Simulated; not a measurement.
Input and command of a calculation (plane waves; scalar-relativistic PAW potentials unless the input names others):

```yaml
crystal:
  lattice:
    - [4.300926707, 0.0, 0.0]
    - [-2.1504633535, 3.7247117881, 0.0]
    - [0.0, 0.0, 7.0223850878]
  atoms:
    - { symbol: Cd, position: [0.3333333333, 0.6666666667, 0.004699492] }
    - { symbol: Cd, position: [0.6666666667, 0.3333333333, 0.504699492] }
    - { symbol: Se, position: [0.3333333333, 0.6666666667, 0.380300508] }
    - { symbol: Se, position: [0.6666666667, 0.3333333333, 0.880300508] }
basis:
  ecutwfc: 420
kpoints:
  mp_grid: { grid: [12, 12, 6] }
hamiltonian:
  xc: pbesol
scf:
  occupations: { method: gaussian, width: 0.02 }
  max_iter: 5
output:
  forces: true
  eigenvalues: true
  stress: true
```

```bash
dft run input.yaml --threads 1 --pin off --max-ram 4096MiB --backend cpu --events-out ev --progress --plain --runs-dir out
```

Abridged log:
```
Pseudopotentials: kind: paw
Pseudopotential: Cd, paw, valence charge 20, recommended cutoff 420 eV (normal)
Pseudopotential: Se, paw, valence charge 16, recommended cutoff 420 eV (normal)
Functional definition: PBEsol
Crystal: 4 atoms, lattice volume = 112.497 Å³
Basis set: ecut = 420 eV, 2189 PW (Γ), exchange–correlation on 60×60×96 points (8 copies of the dense FFT grid, shifted against one another)
Bands: 44, of which v1, the nominal top of the filled ones, is band 36 counted from 1 (35 counted from 0)
Symmetry: 12 space group operations
Space group: P63mc (ITA 186), of the structure as read, at distance tolerance 4.8e-5 Å
k-points: 76 of 864 (time reversal used)
Initial density: superposition of atomic densities (neutral atoms: chi_scale 0, normalization atom), corrected by the library's trained network
Initial wavefunctions: pseudopotential atomic-orbital guess
Functional: x = pbesol(κ = 0.804, μ = 0.12345679), c = pbesol(β = 0.046)
SCF iter   1: F=—  HF=-27218.823627 eV  |F-HF|=—  |Δ(HF+E_count)|=         —  Δρ=4.23e-3  dr2=2.42e-2  ethr=1.77e-3  ⟨swp⟩=6.5  Hψ=12516  notcnv=0  defer=1
SCF iter   2: F=—  HF=-27218.817535 eV  |F-HF|=—  |Δ(HF+E_count)|=   6.09e-3  Δρ=1.63e-3  dr2=4.59e-3  ethr=3.36e-5  ⟨swp⟩=2.3  Hψ=5943  notcnv=0  defer=218
SCF iter   3: F=—  HF=-27218.816709 eV  |F-HF|=—  |Δ(HF+E_count)|=   8.26e-4  Δρ=5.46e-4  dr2=5.03e-4  ethr=6.37e-6  ⟨swp⟩=4.9  Hψ=16711  notcnv=0
automatic band count: iteration 3 solves 43 bands in place of 44: the levels show a gap, and the empty bands left out lie too high to hold charge; the band table lists the bands solved (type scf.n_extra_bands for more)
SCF iter   4: F=—  HF=-27218.816840 eV  |F-HF|=—  |Δ(HF+E_count)|=   1.31e-4  Δρ=1.83e-4  dr2=5.55e-5  ethr=6.99e-7  ⟨swp⟩=3.8  Hψ=10245  notcnv=0
SCF iter   5: F=—  HF=-27218.816904 eV  |F-HF|=—  |Δ(HF+E_count)|=   6.37e-5  Δρ=8.29e-5  dr2=8.42e-6  ethr=7.71e-8  ⟨swp⟩=5.4  Hψ=17826  notcnv=0
automatic band count: iteration 5 solves 44 bands in place of 43: the SCF can't look for a level among the bands left out, or has no iteration left to take one in, so it keeps every band
```

Task: What is wrong with this input?

Result: The fault is too few SCF iterations (scf.max_iter: not typed → 5, the first being the value of the sound run). Setting it back cures it. The log, from which this was withheld above, says: «Error: did not converge after 5 iterations: dr2 = 8.42e-6 (threshold 1.00e-7), under the density mixer `msr1`, which `scf.mixing.algorithm: auto` chose by the deck's other keys (type `scf.mixing.algorithm: msr1` to keep it); raise `scf.max_iter`, which need not help a stalled SCF, or adjust the mixing (`scf.mixing`) or, under a smearing, its width (`scf.occupations.width` …» The run stopped without converging. A reference run on usual settings, whose relaxation ended at this geometry, converged, and the end of its own relaxation has pressure 0.02 GPa, largest force 0.001 eV/Å, gap on the mesh 0.54 eV.

The run took 35 s on 1 thread of Arm Neoverse V1 (shared host), peak memory 0.48 GiB.